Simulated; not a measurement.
# Al2O3: Hf on an Al site

Level of theory: PBE, collinear spin where a state has unpaired electrons to hold, scalar-relativistic; plane waves to 420 eV (PAW set soft_2), k-mesh 2×2×2 shifted by half a step.

The relaxed host crystal (Kohn–Sham gap 5.85 eV over the whole zone):

```
CELL_PARAMETERS angstrom
2.40430 1.38812 4.37491
-2.40430 1.38812 4.37491
0.00000 -2.77625 4.37491
ATOMIC_POSITIONS crystal
Al 0.14787 0.14787 0.14787
Al 0.35213 0.35213 0.35213
Al 0.64787 0.64787 0.64787
Al 0.85213 0.85213 0.85213
O 0.94384 0.55616 0.25000
O 0.44384 0.75000 0.05616
O 0.55616 0.25000 0.94384
O 0.25000 0.94384 0.55616
O 0.75000 0.05616 0.44384
O 0.05616 0.44384 0.75000
```

Supercell of 40 atoms, rows of the matrix [[-1,1,1],[1,-1,1],[1,1,-1]] times the cell vectors; Hf on an Al site at (0.148, 0.148, 0.148) in fractions of the cell above. Atoms are relaxed at the host's cell; charged cells sit in a uniform background.

Distances from the Hf atom (Å), by shell of the perfect crystal:

```csv
shell,perfect crystal,charge +1,charge 0
3 O,1.87,1.98,2.02
3 O,1.99,2.14,2.20
1 Al,2.68,2.86,2.83
3 Al,2.82,2.94,2.94
```

| charge | moment of the cell (μB) | moment on Hf (μB) | gap of the cell on the mesh (eV) | carriers |
| --- | --- | --- | --- | --- |
| +1 | 0.00 | 0.00 | 5.92 | none in the bands |
| 0 | 1.00 | 0.23 | 0.45 | in a band of the host or near its edge |

On this mesh the host's own supercell has a gap of 6.95 eV.

At charge 0 a carrier lies in a band of the host or at its edge (levels aligned by the semicore states), so it isn't shown to be bound to the defect (semilocal functionals spread carriers too far and can miss a bound one), and no level is taken from that state.

No formation energy is given, since the neutral cell holds a carrier in a band.

Relaxed cell at charge +1:

```
Al2O3 Hf_Al charge 1
1.0
    -4.8086   -2.7762    4.3749
     4.8086   -2.7762    4.3749
     0.0000    5.5525    4.3749
Hf Al O
1 15 24
Direct
  0.1387 0.1387 0.1387
  0.6479 0.6477 0.1449
  0.6477 0.1449 0.6479
  0.1449 0.6479 0.6477
  0.3568 0.3568 0.3568
  0.8447 0.8469 0.3568
  0.8469 0.3568 0.8447
  0.3568 0.8447 0.8469
  0.6498 0.6498 0.6498
  0.1492 0.1472 0.6444
  0.1472 0.6444 0.1492
  0.6444 0.1492 0.1472
  0.8523 0.8523 0.8523
  0.3591 0.3587 0.8426
  0.3587 0.8426 0.3591
  0.8426 0.3591 0.3587
  0.4046 0.5999 0.7475
  0.9057 0.0978 0.7524
  0.9012 0.5951 0.2494
  0.4079 0.0930 0.2593
  0.4054 0.2523 0.5945
  0.9023 0.7483 0.5991
  0.8843 0.2640 0.0930
  0.4026 0.7542 0.0983
  0.5999 0.7475 0.4046
  0.0930 0.2593 0.4079
  0.0978 0.7524 0.9057
  0.5951 0.2494 0.9012
  0.7475 0.4046 0.5999
  0.2494 0.9012 0.5951
  0.2593 0.4079 0.0930
  0.7524 0.9057 0.0978
  0.2523 0.5945 0.4054
  0.7542 0.0983 0.4026
  0.7483 0.5991 0.9023
  0.2640 0.0930 0.8843
  0.5945 0.4054 0.2523
  0.0930 0.8843 0.2640
  0.0983 0.4026 0.7542
  0.5991 0.9023 0.7483
```

Caveats: semilocal functionals make gaps too small, which shifts levels too; small supercell, so energies and levels can be off by tenths of an eV; the atoms kept the symmetry of the start, so a distorted state could lie lower.

Timing: 6 of the runs behind this took 2 to 56 s of wall time each (median 12 s), on 8 threads of Arm Neoverse V1. Among them: PBE single point (40 atoms), 2 s; PBE cell relaxation (10 atoms), 4.5 s; PBE relaxation (2 runs, 40 atoms), 19 to 54 s each; PBE phonon run, 56 s. Launch command: `dft run input.yaml --threads 8 --pin off --max-ram 16384MiB --backend cpu --events-out ev --progress --plain --runs-dir out`. The times give a sense of scale, and aren't a controlled comparison. The machines were shared with other jobs. The program was a development build.
